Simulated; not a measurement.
Elastic constants of MgPd (Pm-3m), step by step

```yaml
crystal:
  lattice:
    - [3.15437, 0.00000, 0.00000]
    - [0.00000, 3.15437, 0.00000]
    - [0.00000, 0.00000, 3.15437]
  atoms:
    - { symbol: Mg, position: [0.00000, 0.00000, 0.00000] }
    - { symbol: Pd, position: [0.50000, 0.50000, 0.50000] }
```

Computed, not measured; unless marked otherwise by r²SCAN, all-electron LAPW, scalar-relativistic. k mesh 14×14×14, strains of ±0.008, Fermi-Dirac smearing of 0.100 eV, basis error target 0.5 meV/atom. The cell was relaxed by PAW under this functional.

The cell is cubic and carries a residual pressure of -0.07 GPa at this level. Each strain component that symmetry leaves independent is applied at ±0.008, the ions relax wherever a strain frees them, and the stress (tension positive, GPa) is read. Shears are engineering strains, γ = 2ε.

```json
{"strain": "xx", "size": "-0.008", "σxx": "-0.8530", "σyy": "-0.7429", "σzz": "-0.7429", "σyz": "0.0000", "σxz": "0.0000", "σxy": "0.0000"}
{"strain": "xx", "size": "+0.008", "σxx": "0.9013", "σyy": "0.8530", "σzz": "0.8530", "σyz": "0.0000", "σxz": "0.0000", "σxy": "0.0000"}
{"strain": "yz", "size": "-0.008", "σxx": "0.0523", "σyy": "0.0619", "σzz": "0.0619", "σyz": "-0.5112", "σxz": "0.0000", "σxy": "0.0000"}
{"strain": "yz", "size": "+0.008", "σxx": "0.0523", "σyy": "0.0619", "σzz": "0.0619", "σyz": "0.5112", "σxz": "0.0000", "σxy": "0.0000"}
```

A central difference gives one constant, for example C11 ≈ (0.9013 − (-0.8530))/(0.016) = 109.6 GPa; the program then imposes the crystal's symmetry on the whole matrix.

(1) What are the independent elastic constants?

(2) Do they meet the Born conditions?

(3) What moduli does a random aggregate of grains have?

(4) With the density of 6.916 g/cm³, how fast does sound travel, and what Debye temperature follows?

(5) How far do the constants move if PAW replaces LAPW in the same cell?

(6) How do the constants change if the ions are clamped to the homogeneous strain?

Results:

(1) C11 = 109.6, C12 = 99.7, C44 = 63.9 GPa.

(2) C11 − C12 = 9.9, C11 + 2C12 = 309.1 and C44 = 63.9 GPa must all be positive, so the crystal is elastically stable; that says nothing yet of its phonons.

(3) B = (C11 + 2C12)/3 = 103.0 GPa. G_V = (C11 − C12 + 3C44)/5 = 40.3 and G_R = 5(C11 − C12)C44/(4C44 + 3(C11 − C12)) = 11.1, so G_H = 25.7 GPa. Then E = 9BG/(3B + G) = 71.2 GPa, ν = (3B − 2G)/(6B + 2G) = 0.385 and B/G = 4.01, on the ductile side of Pugh's 1.75 (a rule of thumb).

(4) 

```csv
direction,slow (m/s),middle (m/s),fast (m/s)
[100],3039,3039,3982
[110],846,3039,4937
[111],1886,1886,5217
```

The mean of v⁻³ over directions and branches gives v_m = 1959 m/s and θ_D = (ħ/k_B) v_m (6π²n)^(1/3) = 233 K, n being atoms per volume. Young's modulus spans 15 to 159 GPa over directions, and the universal anisotropy index is 13.19.

(5) 

```csv
constant,LAPW (GPa),PAW (GPa),difference
C11,109.6,109.9,0.3
C12,99.7,100.0,0.3
C44,63.9,63.9,0.0
```

(6) None moves by more than 0.3 GPa: by symmetry a homogeneous strain puts no force on these sites.

Limits of these numbers: responses of metals move with mesh and smearing; the softest shear constant rests on one k mesh, and a soft shear can herald a distortion on cooling; the frozen-core PAW files of the compared runs were fitted under PBE, their cores solved anew for this functional.

Run times: 3 timed runs behind this (r2SCAN elastic-constant; inputs of 2 atoms) needed 74 s to 4.7 min of wall time each, on one thread of AMD EPYC 7R43 (Zen 3). Launch command: `dft run input.yaml --threads 1 --pin off --max-ram 2560MiB --backend cpu --events-out ev --progress --plain --runs-dir out`. The hosts were shared with other jobs. The program was a development build.
